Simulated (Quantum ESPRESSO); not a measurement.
**ScAg under changes of volume**

One of the cells (19.861 Å³/atom); the others are scaled copies at fixed shape and fractional positions:

```xyz
2
Lattice="3.4120 0.0000 0.0000 0.0000 3.4120 0.0000 0.0000 0.0000 3.4120" Properties=species:S:1:pos:R:3 pbc="T T T"
Ag    0.0000    0.0000    0.0000
Sc    1.7060    1.7060    1.7060
```

```yaml
Program: Quantum ESPRESSO 7.5
Functional: PBE
Potentials_or_basis: SSSP 1.3 efficiency PBE
Cutoff: 816 eV
Density_cutoff: 3265 eV
k_mesh: 8 × 8 × 8
Occupations: fermi-dirac, width 0.05 eV
Spin: no spin polarisation
```

```csv
volume (Å³/atom),energy over the lowest point (meV/atom),pressure (GPa)
18.669,38.00,8.2
19.066,20.77,5.8
19.464,9.06,3.7
19.861,2.30,1.8
20.258,0.00,0.1
20.655,?,?
21.052,6.89,-2.8
```

**Question.** What does the run at 20.655 Å³/atom give?

**Answer.** Energy over the lowest point 1.66 meV/atom; pressure -1.4 GPa.

Worked out: A Birch-Murnaghan fit of order 3 (a polynomial in V^(-2/3)) to the other rows has its minimum at 20.28 Å³/atom with B0 = V·E''(V) = 81 GPa and B' = 4.6. It gives 1.66 meV/atom at 20.655 Å³/atom, against the run's 1.66, and -dE/dV = -1.4 GPa, against -1.4.

Energies are extrapolated to zero smearing.

Timing: 7 timed runs behind this (PBE single point; inputs of 2 atoms) needed 14 to 25 s of wall time each (median 15 s), on one thread of Arm Neoverse V1. Launch command: `OMP_NUM_THREADS=1 pw.x -in pw.in > pw.out`. The hosts were shared, so the times are rough.
